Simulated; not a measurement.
**A point defect in In$_{2}$O$_{3}$**

All numbers below come from DFT PBE, scalar-relativistic, plane waves, PAW. Run with 420 eV cutoff, 2×2×2 k-mesh, shifted by half a step, Gaussian smearing of 0.01 eV, collinear spin in charge +1, -1 alone.

Host crystal, relaxed:

```cif
data_structure
_symmetry_space_group_name_H-M 'P 1'
_symmetry_Int_Tables_number 1
_cell_length_a 5.8786
_cell_length_b 5.8786
_cell_length_c 5.8786
_cell_angle_alpha 56.614
_cell_angle_beta 56.614
_cell_angle_gamma 56.614
_cell_volume 132.41
loop_
_atom_site_label
_atom_site_type_symbol
_atom_site_fract_x
_atom_site_fract_y
_atom_site_fract_z
_atom_site_occupancy
In1 In 0.64280 0.64280 0.64280 1
In2 In 0.85720 0.85720 0.85720 1
In3 In 0.35720 0.35720 0.35720 1
In4 In 0.14280 0.14280 0.14280 1
O1 O 0.04657 0.75000 0.45343 1
O2 O 0.75000 0.45343 0.04657 1
O3 O 0.45343 0.04657 0.75000 1
O4 O 0.95343 0.25000 0.54657 1
O5 O 0.54657 0.95343 0.25000 1
O6 O 0.25000 0.54657 0.95343 1
```

Supercell of 40 atoms, rows in host cell vectors: -1 1 1; 1 -1 1; 1 1 -1. Atoms relax at the host's cell from a start displaced at random by 0.05 Å near the defect, so other minima may exist. The cell is small, so energies carry finite-size errors of tenths of an eV. The host's Kohn–Sham gap is 0.96 eV. Atoms are taken from and returned to the elements' standard states. Charged cells are corrected for image charges with the computed static dielectric tensor (mean 14.2) and aligned with the host's potential at far atoms (alignment terms reach 0.71 eV; the program doubts the alignment in some charges, where it is up to 0.71 eV). No band-filling term is added, and the Fermi level counts from the host's valence band top.

Spin-orbit coupling is left out, which matters for the bands and energies of heavy elements. Starting moments were lost in some runs.

The defect is a foreign atom on an O site at (0.047, 0.750, 0.453) of the host cell.

```tsv
charge	E_f at the valence band top (eV)	over the neutral state (eV)	moment (μB)	largest move (Å)	atoms near the site
+1	5.67	-1.05	1.00	0.79	1 O at 2.56 Å, 2 In at 2.57 Å, 1 In at 2.64 Å, 1 O at 2.90 Å, 1 In at 2.98 Å
0	6.72	0.00	0.00	0.51	2 In at 2.53 Å, 2 In at 2.65 Å
-1	9.57	2.85	0.00	0.52	2 In at 2.54 Å, 2 In at 2.65 Å
```

Among the charges computed the stable one is +1 at the valence band top and stays so across the gap. In charge -1 the extra carrier would gain by moving to a band edge of the host, so it isn't bound in the gap. In charge -1 the cell has partly filled bands: a level of the defect may be part filled, the carrier may sit in the host's bands, or levels may cross between the k points, so transitions that involve it are doubtful.

Which element is it? Judge by the nearest distance in charge 0 and covalent radii.
A. Na
B. V
C. Sr
D. Ba
E. Te

E. The nearest neighbour is In at 2.53 Å, and the summed covalent radii with In are 3.57 Å for Ba, 3.08 Å for Na, 3.37 Å for Sr, 2.80 Å for Te, 2.95 Å for V, so Te fits best. Bonds can miss such sums by a tenth of an ångström or more.

This form isn't the usual stable structure of the compound.

Run times: 7 of the runs behind this took 4 s to 6 min of wall time each (median 39 s), on 1 to 4 threads of Arm Neoverse V1 or Intel Xeon 6975P-C (Granite Rapids), where recorded. Among them: PBE single point, 4 s on 4 threads; PBE relaxation (3 runs), 79 s to 6 min each on 4 threads. Launch command of the longest: `dft run input.yaml --threads 4 --pin off --max-ram 10240MiB --backend cpu --events-out ev --progress --plain --runs-dir out`. The times give a sense of scale, and aren't a controlled comparison. Some machines were shared, so the times are rough. The program was a development build.
